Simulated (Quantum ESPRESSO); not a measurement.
Wanted: an ASE script for a Quantum ESPRESSO 7.5 run.

- Task: single point
- Functional: B86bPBE
- Dispersion: D2
- Potentials or basis: SPMS 1.0 PBE
- Cutoff: 952 eV
- Density cutoff: 3810 eV
- k mesh: 6 × 6 × 6
- Occupations: fermi-dirac, width 0.1 eV
- Spin: no spin polarisation
- Mixing beta: 0.5
- Most SCF iterations: 120
- SCF threshold: 8e-10 Ry

The structure of NbRu3 lies in NbRu3.xyz:

```xyz
4
Lattice="3.8800000000 0.0000000000 0.0000000000 0.0000000000 3.8800000000 0.0000000000 0.0000000000 0.0000000000 3.8800000000" Properties=species:S:1:pos:R:3 pbc="T T T"
Nb     3.8515000420      0.1742960796      3.8414522000
Ru     3.6991646072      1.9581300372      1.8733753948
Ru     2.1668967740      0.0345751456      1.9644119124
Ru     1.9224385768      1.7129986988      0.0807604540
```

One way to write it, as run:

run.py

```python
import numpy as np
from ase.calculators.espresso import Espresso, EspressoProfile
from ase.io import read

atoms = read('NbRu3.xyz')

input_data = {
    'control': {'calculation': 'scf', 'prefix': 'pwscf', 'outdir': './tmp', 'tprnfor': True, 'tstress': True, 'disk_io': 'nowf'},
    'system': {'ecutwfc': 70.0, 'nbnd': 41, 'input_dft': 'b86bpbe', 'occupations': 'smearing', 'smearing': 'fd', 'degauss': 0.00734986, 'vdw_corr': 'grimme-d2'},
    'electrons': {'conv_thr': 8e-10, 'electron_maxstep': 120, 'mixing_beta': 0.5},
}
pseudopotentials = {'Ru': '44_Ru_16_2.3_2.5_pbe_n_v1.0.upf', 'Nb': '41_Nb_13_1.5_1.7_pbe_n_v1.0.upf'}
profile = EspressoProfile(command='pw.x', pseudo_dir='pseudo')
dft = Espresso(profile=profile, input_data=input_data, pseudopotentials=pseudopotentials, kpts=(6, 6, 6), koffset=(0, 0, 0))
atoms.calc = dft

print(f'energy {atoms.get_potential_energy():.8f} eV')
print('forces (eV/A)')
print(np.round(atoms.get_forces(), 6))
print('stress (eV/A^3, Voigt)')
print(np.round(atoms.get_stress(), 8))
print(f'Fermi level {dft.get_fermi_level():.4f} eV')
```

Potentials or basis: SPMS 1.0 PBE.

Command:

```bash
$ OMP_NUM_THREADS=1 python run.py
```

It gave:

| Property | Result |
| --- | --- |
| Pressure | 13.8 GPa |
| Largest force | 3.099 eV/Å |
| Band gap on the k mesh | none (metal or under the smearing width) |

Caveat: D2 keeps the scale fitted for PBE; the potentials were made for another functional, which shifts forces and pressure; pairwise dispersion overbinds metals, which lowers pressure and volume.

Wall time 3.6 min on 1 thread of AMD EPYC 7R13 Processor (Zen 3) (shared host), peak memory 0.34 GiB.
